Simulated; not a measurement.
The system is GdVO4.

```
CELL_PARAMETERS angstrom
-3.59500 3.59500 3.16500
3.59500 -3.59500 3.16500
3.59500 3.59500 -3.16500
ATOMIC_POSITIONS crystal
Gd 0.75000 0.25000 0.50000
Gd 0.00000 0.00000 0.00000
V 0.25000 0.75000 0.50000
V 0.50000 0.50000 0.00000
O 0.65000 0.84000 0.19000
O 0.59000 0.90000 0.69000
O 0.65000 0.46000 0.81000
O 0.21000 0.90000 0.31000
O 0.10000 0.79000 0.69000
O 0.16000 0.35000 0.81000
O 0.10000 0.41000 0.31000
O 0.54000 0.35000 0.19000
```

- Program: an electronic-structure code
- Task: relaxation of cell and atoms
- Functional: PBEsol
- Potentials or basis: built-in PAW
- Cutoff: 420 eV (not typed: the program's choice for these potentials)
- k mesh: 6 × 6 × 6
- Occupations: fermi-dirac, width 0.05 eV
- Spin: collinear spin, ferromagnetic start
- Starting moments: [7.0, 7.0, 2.0, 2.0, 0.0, 0.0, 0.0, 0.0, 0.0, 0.0, 0.0, 0.0] μB

At the start: volume 13.63 Å³/atom.

Q: Where does the relaxation end?

A: It ends after 9 steps and the volume is 13.54 Å³/atom (-0.7 %); space group I4_1/amd (No. 141, to 0.05 Å); moment 14.00 μB per cell.

Step by step:
| step | energy change (eV) | largest force (eV/Å) | volume (Å³) |
| --- | --- | --- | --- |
| 1 | 0.0000 | 2.3847 | 163.62 |
| 2 | -0.5841 | 0.5341 | 154.67 |
| 3 | -0.9362 | 0.2010 | 160.34 |
| 4 | -0.9570 | 0.1404 | 161.88 |
| 5 | -0.9608 | 0.0312 | 162.53 |
| 6 | -0.9607 | 0.0004 | 162.57 |
| 7 | -0.9569 | 0.0005 | 162.57 |
| 8 | -0.9572 | 0.0004 | 162.51 |
| 9 | -0.9570 | 0.0005 | 162.51 |

Final structure:
```
Gd V O
1.0
    -3.59351    3.59351    3.14624
     3.59351   -3.59351    3.14624
     3.59351    3.59351   -3.14624
Gd V O
2 2 8
Direct
  0.75000 0.25000 0.50000
  0.00000 0.00000 0.00000
  0.25000 0.75000 0.50000
  0.50000 0.50000 0.00000
  0.67306 0.85612 0.18306
  0.60612 0.92306 0.68306
  0.67306 0.49001 0.81694
  0.24001 0.92306 0.31694
  0.07694 0.75999 0.68306
  0.14388 0.32694 0.81694
  0.07694 0.39388 0.31694
  0.50999 0.32694 0.18306
```

Caveat: the plane-wave basis is chosen anew once the cell has moved, so the energies of steps on either side of that aren't comparable; the pressure holds a Pulay correction of +0.6 GPa for the finite cutoff; without U or exact exchange the f levels are misplaced, which can shift volumes; the PAW data sets come from PBE, with cores solved anew for the run's functional, which leaves a small shift of forces and pressure.

Cost: the PBEsol cell relaxation behind this (12 atoms in its input) took 2.8 min of wall time on 4 threads of Arm Neoverse V2, with a peak memory of 1.1 GiB. The command was `dft run input.yaml --threads 4 --pin off --max-ram 11264MiB --backend cpu --events-out ev --progress --plain --runs-dir out`. The host was shared with other jobs. The program was a development build.
